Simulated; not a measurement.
# H8PdN2Cl6, one structure, two calculations

Cell: a Materials Project structure (computed, not necessarily an observed phase).

Space group Fm-3m (No. 225); a = 9.7642 Å.

```
site  Wyckoff  site symmetry       x       y       z
   H      32f            .3m  0.8106  0.8106  0.6894
  Pd       4a           m-3m  0.0000  0.0000  0.0000
   N       8c           -43m  0.7500  0.7500  0.7500
  Cl      24e           4m.m  0.5000  0.5000  0.7617
```

One atom of each set is listed; the run and its k-mesh use a cell of 17 atoms with edges of 6.90, 6.90, 6.90 Å.

First run. Method: Kohn–Sham DFT, PBE, plane waves and PAW, scalar-relativistic, 420 eV cutoff, Γ-centred 5×5×5 k-points, Fermi–Dirac smearing 0.02 eV.

```tsv
site	V_zz (10²¹ V/m²)	η
H	3.20	0.00
Cl	27.5	0.00
```

Second run. The same atoms and settings, except that the cutoff is 550 eV.

(1) What does the second run give?

## Answers

(1) 

```
site  V_zz     η  change of V_zz
   H  3.17  0.00           -0.03
  Cl  27.5  0.00            0.00
```

The largest change of V_zz is on H, from 3.20 to 3.17. In per cent, |V_zz| changes by -1 on H, 0 on Cl (all sites that start above 0.5). Sites without a gradient aren't listed.

The largest force is 0.3 eV/Å, so the atoms aren't at the calculated equilibrium and relaxing them would move these values. Without spin–orbit coupling (the program notes it for Pd) the gradients can shift by some per cent, and by up to a factor of two, as the program warns. The lattice is static: at room temperature ammonium may turn and average the couplings of its hydrogen.

Of two timed runs behind this (inputs of 17 atoms), the shorter took 13 s of wall time and the longer 22 s, on one thread of Arm Neoverse V1. Launch command: `dft run input.yaml --threads 1 --pin off --max-ram 2560MiB --backend cpu --events-out ev --progress --plain --runs-dir out`. The hosts were shared, and the program was a development build.
